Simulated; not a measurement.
# Cr2C (P-3m1): band structure with PBEsol

Aim: the band structure of Cr2C with PBEsol.

Everything below comes from runs of the program. Logs are shortened: lines on timing, memory, paths and dates and some standing lists are left out, and cuts for length are marked.

### 1 The structure

It takes space group P-3m1 (No. 164, trigonal). The conventional cell has a = 2.816 Å, b = 2.816 Å, c = 4.231 Å, α = 90.00°, β = 90.00°, γ = 120.00°. Cr (site symmetry 3m) is surrounded by 3 C at 1.95 Å. C (site symmetry -3m) is surrounded by 6 Cr at 1.95 Å.

The cell comes from a database or a generator and needn't be the stable form of this composition.

### 2 Band structure, PBEsol, collinear spin, ferromagnetic start

File input.yaml:

```yaml
crystal:
  lattice:
    - [2.815536182, 0.0, 0.0]
    - [-1.407768091, 2.4383258589, 0.0]
    - [0.0, 0.0, 4.23091597]
  atoms:
    - { symbol: Cr, position: [0.3333333333, 0.6666666667, 0.7532927], spin: 3.0 }
    - { symbol: Cr, position: [0.6666666667, 0.3333333333, 0.2467073], spin: 3.0 }
    - { symbol: C, position: [0.0, 0.0, 0.5] }
hamiltonian:
  xc: pbesol
  pseudopotentials: { kind: paw }
magnetization:
  spin_polarized: true
kpoints:
  mp_grid: { grid: [11, 11, 6] }
  band_path:
    path:
      - [[0.0, 0.0, 0.0], [0.5, 0.0, 0.0], [0.3333333333, 0.3333333333, 0.0], [0.0, 0.0, 0.0], [0.0, 0.0, 0.5], [0.5, 0.0, 0.5], [0.3333333333, 0.3333333333, 0.5], [0.0, 0.0, 0.5]]
      - [[0.5, 0.0, 0.5], [0.5, 0.0, 0.0]]
      - [[0.3333333333, 0.3333333333, 0.0], [0.3333333333, 0.3333333333, 0.5]]
    npoints: 14
scf:
  occupations: { method: fermi_dirac, width: 0.05 }
  n_extra_bands: 7
output:
  forces: true
  stress: true
  eigenvalues: true
  fatbands: true
```

Potentials or basis: built-in PAW.

The run is started by

```sh
> dft run input.yaml --threads 2 --pin off --max-ram 5632MiB --backend cpu --events-out ev --progress --plain --runs-dir out
```

Output:

```text
Warning: RAYON_NUM_THREADS=2 ignored (pool sized by the plan → 2); use --threads N
scf.n_extra_bands = 7 over 16 filled bands (N_el = 32.0): the run solves 23 bands
Engine: dft, x86_64-unknown-linux-gnu
Pseudopotentials: kind: paw
Pseudopotential: Cr, paw, valence charge 14, recommended cutoff 420 eV (normal), Cr.paw
Pseudopotential: C, paw, valence charge 4, recommended cutoff 420 eV (normal), C.paw
Functional definition: PBEsol
  exchange = pbesol_x
  correlation = pbesol_c
Crystal: 3 atoms, lattice volume = 29.046 Å³
Basis set: ecut = 420 eV, 579 PW (Γ), exchange–correlation on 40×40×60 points (8 copies of the dense FFT grid, shifted against one another)
Bands: 23, of which v1, the nominal top of the filled ones, is band 16 counted from 1 (15 counted from 0)
Symmetry: 12 space group operations
Space group: P-3m1 (ITA 164), of the structure as read, at distance tolerance 3.1e-5 Å
Magnetic group: BNS 164.85 (UNI 1315), of the structure as read, at distance tolerance 3.1e-5 Å
k-points: 84 of 726
Non-local potential: Cr, projectors of the file, l = 0: 3, l = 1: 2, l = 2: 3, l = 3: 1
Non-local potential: C, projectors of the file, l = 0: 2, l = 1: 2, l = 2: 1
PAW form: soft (Blöchl's): semilocal exchange-correlation on the pseudo side does not see the compensation charge
PAW frozen core: Cr, regenerated for the run's functional, and the local potential with it (the file was generated under x = pbe(κ = 0.804, μ = 0.2195149727645171), c = pbe(β = 0.06672455060314922))
PAW frozen core: C, regenerated for the run's functional, and the local potential with it (the file was generated under x = pbe(κ = 0.804, μ = 0.2195149727645171), c = pbe(β = 0.06672455060314922))
PAW one-centre angular grid: Cr, 590 points (default); XC on 64 Gauss nodes
PAW one-centre angular grid: C, 110 points (default); XC on 64 Gauss nodes
Initial density: superposition of atomic densities (chi_scale 0.1, normalization cell, long waves kept (reshape's long-wave potential 0.02 eV rms))
Starting moments: Σ|m| = 6 μB on 2 of 3 sites
Initial wavefunctions: pseudopotential atomic-orbital guess
Functional: x = pbesol(κ = 0.804, μ = 0.12345679012345678), c = pbesol(β = 0.046)
SCF iter   1: F=—  HF=-6953.550708 eV  |F-HF|=—  |Δ(HF+E_count)|=         —  Δρ=3.03e-1 (↑3.03e-1 ↓1.20e-1)  dr2=1.97e1  dr2_m=9.85e0  M=0.569 μB ∫|m|=0.651 μB  β_m=0.30  ethr=3.10e-3  ⟨swp⟩=3.7  Hψ=13623  notcnv=0
Mixer restart at iter 1: flushing history
preconditioner: auto → none  [metal: Δε(μ)=0.004 eV  Ē_g=8.466 eV  σ=0.050 eV  W_gap=0.02  n_scr=8 (ndim 8)  ℏωp=27.6 eV  f_vac=0.000  D(μ)=2.62/eV (n_scr^D=34)  sad-step TF]
SCF iter   2: F=—  HF=-6947.710262 eV  |F-HF|=—  |Δ(HF+E_count)|=    5.84e0  Δρ=1.84e-1 (↑1.84e-1 ↓9.82e-2)  dr2=5.04e0  dr2_m=4.78e0  M=0.561 μB ∫|m|=0.640 μB  β_m=0.52  ethr=3.10e-3  ⟨swp⟩=2.9  Hψ=9127  notcnv=0  defer=101
SCF iter   3: F=—  HF=-6945.427149 eV  |F-HF|=—  |Δ(HF+E_count)|=    2.28e0  Δρ=5.80e-2 (↑5.80e-2 ↓3.50e-2)  dr2=2.97e-1  dr2_m=5.44e-1  M=0.183 μB ∫|m|=0.243 μB  β_m=0.61  ethr=3.10e-3  ⟨swp⟩=2.3  Hψ=7117  notcnv=0  defer=71
SCF iter   4: F=—  HF=-6945.415722 eV  |F-HF|=—  |Δ(HF+E_count)|=   1.14e-2  Δρ=6.99e-3 (↑6.75e-3 ↓6.99e-3)  dr2=7.12e-2  dr2_m=9.72e-4  M=0.006 μB ∫|m|=0.037 μB  β_m=0.56  ethr=9.29e-4  ⟨swp⟩=2.2  Hψ=6795  notcnv=0  defer=51
SCF iter   5: F=—  HF=-6945.417197 eV  |F-HF|=—  |Δ(HF+E_count)|=   1.47e-3  Δρ=4.88e-3 (↑3.86e-3 ↓4.88e-3)  dr2=2.64e-2  dr2_m=5.18e-4  M=0.003 μB ∫|m|=0.025 μB  β_m=0.65  ethr=2.23e-4  ⟨swp⟩=2.1  Hψ=6444  notcnv=0  defer=43
SCF iter   6: F=—  HF=-6945.429051 eV  |F-HF|=—  |Δ(HF+E_count)|=   1.19e-2  Δρ=1.94e-3 (↑1.94e-3 ↓8.76e-4)  dr2=2.39e-3  dr2_m=1.01e-4  M=0.003 μB ∫|m|=0.007 μB  β_m=0.64  ethr=8.24e-5  ⟨swp⟩=2.2  Hψ=6749  notcnv=0  defer=44
SCF iter   7: F=—  HF=-6945.428186 eV  |F-HF|=—  |Δ(HF+E_count)|=   8.65e-4  Δρ=5.97e-4 (↑5.97e-4 ↓2.80e-4)  dr2=4.92e-5  dr2_m=4.56e-5  M=0.002 μB ∫|m|=0.004 μB  β_m=0.65  ethr=7.47e-6  ⟨swp⟩=2.1  Hψ=6502  notcnv=0  defer=41
SCF iter   8: F=—  HF=-6945.428174 eV  |F-HF|=—  |Δ(HF+E_count)|=   1.23e-5  Δρ=1.39e-4 (↑1.39e-4 ↓5.47e-5)  dr2=2.18e-6  dr2_m=2.28e-6  M=0.000 μB ∫|m|=0.002 μB  β_m=0.82  ethr=1.54e-7  ⟨swp⟩=2.0  Hψ=5248  notcnv=0  defer=41
SCF iter   9: F=—  HF=-6945.428176 eV  |F-HF|=—  |Δ(HF+E_count)|=   1.98e-6  Δρ=2.66e-5 (↑2.15e-5 ↓2.66e-5)  dr2=1.55e-8  dr2_m=1.52e-7  M=0.000 μB ∫|m|=0.000 μB  β_m=0.91  ethr=6.81e-9  ⟨swp⟩=2.2  Hψ=5689  notcnv=0  defer=41
SCF iter  10: F=—  HF=-6945.428176 eV  |F-HF|=—  |Δ(HF+E_count)|=   9.86e-8  Δρ=1.17e-5 (↑1.17e-5 ↓8.13e-6)  dr2=1.07e-7  dr2_m=1.10e-9  M=0.000 μB ∫|m|=0.000 μB  β_m=0.76  ethr=4.85e-11  ⟨swp⟩=2.5  Hψ=6433  notcnv=0  defer=41
SCF iter  11: F=—  HF=-6945.428176 eV  |F-HF|=—  |Δ(HF+E_count)|=   8.17e-9  Δρ=1.32e-6 (↑8.83e-7 ↓1.32e-6)  dr2=2.86e-10  dr2_m=2.15e-10  M=0.000 μB ∫|m|=0.000 μB  β_m=0.81  ethr=4.85e-11  ⟨swp⟩=2.1  Hψ=6392  notcnv=0  defer=41
SCF iter  12: F=-6945.428176 eV  HF=-6945.428176 eV  |F-HF|=2.85e-10  |Δ(HF+E_count)|=  4.42e-10  Δρ=6.08e-7 (↑6.08e-7 ↓5.02e-7)  dr2=3.27e-10  dr2_m=1.18e-11  M=0.000 μB ∫|m|=0.000 μB  ethr=1.00e-12  ⟨swp⟩=2.2  Hψ=11119  notcnv=0
SCF 1 converged in 12 iterations: F = -6945.428176 eV  dr2 = 3.27e-10
WARN: the starting moments were not kept: the SCF closed with an absolute magnetisation of 4.4e-6 μB, where they sum to 6 μB in size (2 sites). That is at most 0.1 of that sum. Measured as dr2_m measures the in/out step, that magnetisation stands 4.0e-12 eV from none, at or under the dr2_threshold of 1.0e-7 eV: it is no larger than a step whose dr2_m would equal this threshold. The system may hold no moment; this SCF shows only that its start led to no more than that. To try another start: raise the starting moments (crystal.atoms[].spin, magnetization.per_species, magnetization.initial_magnetization, or on a non-collinear deck that types none of these the spinor_matrix: blocks that start its atoms; where the total moment is fixed, keep their sum and leave initial_magnetization as it is; typed ones take the place of any that the run laid by itself, positive ones on a crystal's lanthanoids without a Hubbard term where scf.initial_density.shell_occupations: [] is typed) or, if the notice of its spin-set hold's release reads "site moments contracting" or "site moments show no strong build", lengthen the hold (scf.mixing.spin_hold: { on: { confirm: 4 } }). Each may lead to a state that holds a moment. A second SCF, from the converged charge density, with the starting moments and any scf.initial_density.shell_occupations laid on it anew, would have followed, and was not run: the deck does not ask for one (magnetization.retry_lost_moments is false, the default). To let it run, set magnetization.retry_lost_moments: true and run the deck again, where that key's refused combinations let it; where memory then withholds it, that run's warning says so.
NSCF: frozen V_eff on 129 k-points
SCF converged after 12 iterations
Magnetization: 0.0000 μB (16.0000 up, 16.0000 down)
Absolute magnetization: 0.0000 μB (∫|ρ↑−ρ↓|, with the PAW one-centre terms)
Spin contamination: 0.0000 ħ² per cell (⟨S²⟩ above its minimum at these occupations)
Per-site moments (μB) at R_I (Å): [(7.198716663247541e-7, 0.8031439721408864), (7.198716663403841e-7, 0.8031439721408863), (-1.2064382795138155e-6, 0.8031439721408863)]
Free energy (F): -6945.428176 eV
Harris-Foulkes:  -6945.428176 eV  (|F-HF|=2.85e-10)
Internal energy: -6945.411498 eV  (E = F + TS)
E sigma→0 (E₀):  -6945.419837 eV
Entropy (-TS):   -0.016679 eV (-5.560 meV/atom)
Fermi energy:    18.018348 eV
--- Per-component energies (eV) ---
  E_band       = -299.020976
  E_kinetic    = 777.873456
  E_local      = -2600.415472  (includes V_loc(G=0)·N_el)
  E_nonlocal   = 186.082683
  E_hartree    = 1118.701395
  E_xc         = -327.401591
  E_vxc        = -417.796136  (∫ρ·V_xc dr)
  E_paw        = -2428.203535  (= ΣΔE_a)
  E_vpaw       = -482.169961  (= ΣTr[D̂ρ^β])
  E_aug_tail   = 0.000724  (compensation charges beyond the density's cutoff)
  E_ewald      = -3672.390257
  E_core_change = 0.341100  (= ΣΔE_core)
  E_smearing   = -0.016679  (= −TS)
  E_closure    = 0.000000  (closes the sum)
  Σ components = -6945.428176   (vs F -6945.428176, Δ=0.00e0)
--- Forces (eV/Å), atoms counted from 1 ---
  atom   1  Cr    -0.00000000     0.00000000    -0.21410927
  atom   2  Cr     0.00000000    -0.00000000     0.21410927
  atom   3  C     -0.00000000    -0.00000000     0.00000000
  max |Σ_I F_I| component: 2.78e-17 eV/Å
--- Stress (GPa, compression-positive) ---
       -5.567618      -0.000000      -0.000000
       -0.000000      -5.567618       0.000000
       -0.000000       0.000000      -4.534129
  P = ⅓ Tr σ = -5.2231 GPa (-52.231 kbar)
--- Band table (eV; the first three rows and the last of 168) ---
  k-point 0 ↑: bands = ["-53.8042", "-53.6893", "-25.5308", "-25.1351", "-25.1351", "-25.0441", "-25.0441", "-24.9398", "4.3385", "11.3199", "14.0630", "14.0630", "15.5821", "17.1377", "17.1377", "17.1981", "17.2406", "17.2406", "18.4085", "18.4085", "20.5075", "24.1332", "24.1332"]
  k-point 1 ↑: bands = ["-53.7966", "-53.6971", "-25.4926", "-25.1291", "-25.1291", "-25.0501", "-25.0501", "-24.9806", "4.4409", "11.0789", "13.9872", "13.9872", "15.6332", "16.9698", "16.9698", "17.0517", "17.4390", "17.4390", "18.6022", "18.6022", "20.9980", "23.9225", "23.9225"]
  k-point 2 ↑: bands = ["-53.7757", "-53.7182", "-25.3875", "-25.1128", "-25.1128", "-25.0908", "-25.0665", "-25.0665", "4.6634", "10.5892", "13.8553", "13.8553", "15.8418", "16.6641", "16.6641", "16.7291", "17.9893", "17.9893", "18.8047", "18.8047", "21.9443", "23.4909", "23.4909"]
  k-point 83 ↓: bands = ["-53.7017", "-53.7016", "-25.4361", "-25.4348", "-25.3019", "-25.2878", "-25.0442", "-25.0438", "6.8084", "11.7477", "12.3074", "13.2220", "16.0703", "16.1061", "16.3200", "17.6168", "18.4318", "18.6511", "19.9839", "20.2736", "21.6581", "21.9023", "24.4665"]
```

Wall time 7 s (2 threads of AMD EPYC 7R43 (Zen 3), shared host); peak memory 0.45 GiB.

Results:

* Free energy: -6945.4282 eV
* Pressure: -5.2 GPa
* Largest force: 0.214 eV/Å
* Band gap on the k mesh: none (metal or under the smearing width)
* Net moment: 0.00 μB per cell
* Absolute moment: 0.00 μB per cell

Forces in eV/Å, atoms in the order of the input:
```
Cr   0.000  0.000 -0.214
Cr   0.000  0.000  0.214
C    0.000  0.000  0.000
```

Stress tensor (GPa, compression positive):
```
-5.57  0.00  0.00
 0.00 -5.57  0.00
 0.00  0.00 -4.53
```

Levels at the corners of the path, in eV from the Fermi level:
Spin up:
```csv
point,band 13,band 14,band 15,band 16,band 17,band 18,band 19,band 20
Γ,-2.44,-0.88,-0.88,-0.82,-0.78,-0.78,0.39,0.39
M,-3.78,-2.45,-1.03,0.70,1.07,1.43,1.91,1.95
K,-3.01,-2.35,-2.35,1.00,1.00,1.14,1.63,1.63
Γ,-2.44,-0.88,-0.88,-0.82,-0.78,-0.78,0.39,0.39
A,-1.94,-1.56,-1.48,-1.48,0.37,0.37,0.74,0.74
L,-2.77,-2.01,-1.21,-0.37,0.64,0.86,1.11,1.60
H,-1.86,-1.86,-1.85,-0.27,0.45,0.45,2.21,2.21
A,-1.94,-1.56,-1.48,-1.48,0.37,0.37,0.74,0.74
L,-2.77,-2.01,-1.21,-0.37,0.64,0.86,1.11,1.60
M,-3.78,-2.45,-1.03,0.70,1.07,1.43,1.91,1.95
K,-3.01,-2.35,-2.35,1.00,1.00,1.14,1.63,1.63
H,-1.86,-1.86,-1.85,-0.27,0.45,0.45,2.21,2.21
```
Spin down:
```csv
point,band 14,band 15,band 16,band 17,band 18,band 19
Γ,-0.88,-0.88,-0.82,-0.78,-0.78,0.39
M,-2.45,-1.03,0.70,1.07,1.43,1.91
K,-2.35,-2.35,1.00,1.00,1.14,1.63
Γ,-0.88,-0.88,-0.82,-0.78,-0.78,0.39
A,-1.56,-1.48,-1.48,0.37,0.37,0.74
L,-2.01,-1.21,-0.37,0.64,0.86,1.11
H,-1.86,-1.85,-0.27,0.45,0.45,2.21
A,-1.56,-1.48,-1.48,0.37,0.37,0.74
L,-2.01,-1.21,-0.37,0.64,0.86,1.11
M,-2.45,-1.03,0.70,1.07,1.43,1.91
K,-2.35,-2.35,1.00,1.00,1.14,1.63
H,-1.86,-1.85,-0.27,0.45,0.45,2.21
```

Caveat: the starting moments collapsed, and a magnetic state may lie lower; the PAW data sets come from PBE, with cores solved anew for the run's functional, which leaves a small shift of forces and pressure; the starting moments weren't kept.

### 3 The reference run

An earlier run on the cell as given: functional PBEsol; potentials or basis built-in PAW; cutoff 420 eV (not typed: the program's choice for these potentials); k mesh 11 × 11 × 6; occupations fermi-dirac, width 0.05 eV; collinear spin, ferromagnetic start; starting moments [3.0, 3.0, 0.0] μB.

* Pressure: -5.2 GPa
* Largest force: 0.214 eV/Å
* Band gap on the k mesh: none (metal or under the smearing width)
* Net moment: 0.00 μB per cell
* Absolute moment: 0.00 μB per cell
